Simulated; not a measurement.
## YSe: enthalpy against pressure

YSe, Fm-3m, a = 5.689 Å. The structure is a COD entry; whether it is the stable form wasn't checked. The program: PBEsol, PAW, 420 eV, Γ-centred 12×12×12 mesh on 2 atoms, Gaussian smearing 0.10 eV; no spin polarisation. Cell and atoms are relaxed at each pressure, and no other structure is tried, so the rows at high pressure may lie past a change of phase. y is the enthalpy over the state at zero pressure; there V0 = 23.015 Å³/atom. The pressures are the targets, met within 0.01 GPa.

| P (GPa) | y (eV/atom) |
| --- | --- |
| -2.0 | -0.2907 |
| 0.0 | 0.0000 |
| 2.0 | 0.2841 |
| 5.0 | ? |
| 10.0 | 1.3672 |
| 20.0 | 2.6357 |
| 40.0 | 4.9569 |

Fit y = c1 P + c2 P² + c3 P³ to the other rows, say what c1 and c2 mean, and predict the missing value.

Least squares on the rows shown. y = 0.14288 P − 0.00063956 P² + 4.1386×10⁻⁶ P³. Since dH/dP = V, c1 is V0: 0.14288 eV/GPa × 160.2 = 22.889 Å³ against 23.015; c2 = −V0/(2B0) gives B0 = 112 GPa, where a Birch–Murnaghan fit to the volumes of the same runs (not shown) gives 87 GPa: a cubic over this range folds the higher terms into c2. At P = 5.0 the fit asked for gives 0.6989 eV/atom. The run gave 0.6995 eV/atom, so the fit is 0.0006 eV/atom too low, within the rms miss on the fitted rows (0.0014 eV/atom).

The cell has an odd number of electrons and ran without spin polarisation, so a magnetic or disproportionated state may lie lower. The mesh isn't the same in all rows (12×12×12, 14×14×14).

Run times: 7 of the runs behind this (inputs of 2 atoms) took 8.1 to 20 s of wall time each (median 9.1 s), on one thread of Arm Neoverse V1 (where recorded). Among them: PBEsol cell relaxation, 20 s. Launch command of the longest: `dft run input.yaml --threads 1 --pin off --max-ram 2560MiB --backend cpu --events-out ev --progress --plain --runs-dir out`. Some hosts were shared, and the program was a development build.
